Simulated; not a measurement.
Here is a calculation.

Contents of input.yaml:

```yaml
crystal:
  lattice:
    - [4.1521, 0.0, 0.0]
    - [-2.07605, 3.5958240791, 0.0]
    - [0.0, 0.0, 5.6719]
  atoms:
    - { symbol: Te, position: [0.6666666667, 0.3333333333, 0.75] }
    - { symbol: Te, position: [0.3333333333, 0.6666666667, 0.25] }
    - { symbol: Pd, position: [0.0, 0.0, 0.5] }
    - { symbol: Pd, position: [0.0, 0.0, 0.0] }
kpoints:
  mp_grid: { grid: [7, 7, 5] }
  band_path:
    path:
      - [0.0, 0.0, 0.0]
      - [0.5, 0.0, 0.0]
      - [0.3333333333, 0.3333333333, 0.0]
      - [0.0, 0.0, 0.0]
      - [0.0, 0.0, 0.5]
      - [0.5, 0.0, 0.5]
      - [0.3333333333, 0.3333333333, 0.5]
      - [0.0, 0.0, 0.5]
    npoints: 8
scf:
  occupations: { method: fermi_dirac, width: 0.05 }
hamiltonian:
  xc: pbesol
  pseudopotentials:
    kind: all_electron
    lapw: { basis_error: 0.002 }
    dirac_shells: { Pd: ["3p", "3d"], Te: ["3p", "3d"] }
output:
  forces: true
  stress: true
  eigenvalues: true
```

Potentials or basis: all-electron LAPW, inner shells corrected to Dirac's equation.

The run is started by

```bash
$ dft run input.yaml --threads 2 --pin off --max-ram 8192MiB --backend cpu --events-out ev --progress --plain --runs-dir out
```

(1) Estimate the pressure.

(2) Estimate the band gap along the path.

Answers

(1) -0.7 GPa.

(2) none (metal or under the smearing width).

Caveat: spin-orbit coupling is left out, which moves the levels of the heavy elements.

Timing: the PBEsol band structure behind this (4 atoms in its input) needed 42 s of wall time on 2 threads of Intel Xeon at 2.5 GHz (Skylake/Cascade Lake), with a peak memory of 0.49 GiB. The host was shared, so the time is rough. The program was a development build.
